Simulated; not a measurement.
## Epitaxial strain in RbH: moduli and critical thickness

Theory: DFT PBE, scalar-relativistic, plane waves, PAW. Settings: 420 eV cutoff, 6×6×4 k-mesh, Gaussian smearing of 0.02 eV, no spin polarisation.

The relaxed crystal:

```xyz
4
Lattice="3.0222 3.0222 0.0000 -3.0222 3.0222 0.0000 0.0000 0.0000 6.0444" Properties=species:S:1:pos:R:3 pbc="T T T"
Rb    0.0000    0.0000    0.0000
Rb    0.0000    3.0222    3.0222
H     0.0000    3.0222    0.0000
H     0.0000    0.0000    3.0222
```

The a-b plane is strained alike in both directions, as on a substrate, while c and the atoms relax within the symmetry that the strain leaves. Stress is positive in compression; energies are free energies at the smearing used, per atom.

| strain (%) | c (Å) | σ in plane (GPa) | ΔE (meV/atom) |
| --- | --- | --- | --- |
| -4.5 | 6.1753 | 1.64 | 11.68 |
| -3.0 | 6.1330 | 1.01 | 5.02 |
| -1.5 | 6.0925 | 0.48 | 1.26 |
| +0.0 | 6.0444 | 0.04 | 0.00 |
| +1.5 | 6.0156 | -0.35 | 0.85 |
| +3.0 | 5.9790 | -0.66 | 3.51 |
| +4.5 | 5.9436 | -0.91 | 7.69 |

Question: Get the biaxial modulus twice, from the stresses and from the energies of the innermost pair.

Answer: From stress: M = −Δσ/Δε = (0.48 − (-0.35)) / 0.030 = 27 GPa. Two in-plane directions each store σε/2, so the energy density is Mε²: M = (mean ΔE)/(V ε²) = 1.06 meV / (27.604 Å³ × 0.015²) × 0.16022 GPa Å³/meV = 27 GPa. The two agree.

Question: How well does Mε², with M from the stresses, predict the outermost points?

Answer: 9.6 meV predicted against 11.7 computed at -4.5 %; 9.6 meV predicted against 7.7 computed at +4.5 %. Compression costs more than stretching, the usual sign of bonds that stiffen as they shorten.

Question: How does c respond, and up to what thickness can a film with 1 % or 2 % misfit stay coherent on a thick substrate?

Answer: c answers with ε_c = −0.42 ε. In an isotropic solid that ratio is 2ν/(1 − ν), so ν = r/(2 + r) = 0.17. A film of thickness h stores Mε²h per area, 2.7 mJ/m² per nm at 1 %. The Matthews–Blakeslee balance for pure edge misfit dislocations, h = b/(8πf(1 + ν)) × (ln(h/b) + 1), with b taken as the in-plane vector a = 4.27 Å, solved by iteration, gives 5.0 nm at f = 1 % and 1.7 nm at 2 %. This is an isotropic estimate in which the moduli cancel; the real Burgers vector, glide system, anisotropy and slow kinetics can shift it by a factor of a few, mostly upward.

Run times: 14 of the runs behind this (inputs of 4 atoms) took 2.1 to 12 s of wall time each (median 7.4 s), on one thread (processor not recorded). For example: PBE single point, 2.1 s; PBE cell relaxation (6 runs), 10 to 12 s each. The times give a sense of scale, and aren't a controlled comparison. The program was a development build.
